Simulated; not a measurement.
# Perturbing SiO₂

Base: an entry of the Crystallography Open Database (COD; perhaps a calculated or model structure), its atoms then relaxed with PBE in this cell.

```
Si O
1.0
     7.09000    0.00000    0.00000
     0.00000    7.22000    0.00000
     0.00000    0.00000    7.30000
Si O
8 16
Direct
  0.50014 0.49964 0.46047
  0.99986 0.50036 0.96047
  0.49986 0.99964 0.03953
  0.00014 0.00036 0.53953
  0.70823 0.75035 0.74955
  0.79177 0.24965 0.24955
  0.29177 0.25035 0.75045
  0.20823 0.74965 0.25045
  0.57682 0.67010 0.58529
  0.92318 0.32990 0.08529
  0.42318 0.17010 0.91471
  0.07682 0.82990 0.41471
  0.16572 0.08022 0.67152
  0.33428 0.91978 0.17152
  0.83428 0.58022 0.82848
  0.66572 0.41978 0.32848
  0.07563 0.66999 0.08679
  0.42437 0.33001 0.58679
  0.92437 0.16999 0.41321
  0.57563 0.83001 0.91321
  0.66630 0.07890 0.17097
  0.83370 0.92110 0.67097
  0.33370 0.57890 0.32903
  0.16630 0.42110 0.82903
```

Atoms are numbered from 1 in the order listed; like atoms form one site, named after its first atom.

Level of theory: DFT, PBE, plane waves and PAW (field gradients read without the response of the frozen cores, which leaves them typically 4 to 6 % off), scalar-relativistic, 420 eV cutoff, Γ-centred 3×3×3 k-points, Fermi–Dirac smearing 0.02 eV.

(1) Variant: x compressed by 2 %, ions at fixed fractional positions. What happens to the gradients (10²¹ V/m²)?

## Answers

(1) 

```csv
site,atoms,V_zz base,η base,V_zz variant,η variant
Si1,"1, 2, 3, 4",0.49,0.17,0.82,0.16
Si5,"5, 6, 7, 8",0.35,0.88,0.63,0.52
O9,"9, 10, 11, 12, 17, …",10.37,0.09,10.10,0.08
O13,"13, 14, 15, 16",10.37,0.12,9.95,0.13
O21,"21, 22, 23, 24",10.36,0.12,9.94,0.14
```

The largest change of V_zz is on O21, from 10.36 to 9.94. In per cent, |V_zz| changes by -4 to -3 on O (all sites that start above 0.5). Where |V_zz| stays above 0.1, η moves most on Si5, from 0.88 to 0.52.

For the variant: The atoms aren't relaxed in the changed cell (largest force 0.4 eV/Å).

Timing: of two timed runs behind this (inputs of 24 atoms), the shorter took 31 s of wall time and the longer 4 min, on one thread of Intel Xeon Platinum 8259CL (Skylake/Cascade Lake). Launch command: `dft run input.yaml --threads 1 --pin off --max-ram 3072MiB --backend cpu --events-out ev --progress --plain --runs-dir out`. The hosts were shared, and the program was a development build.
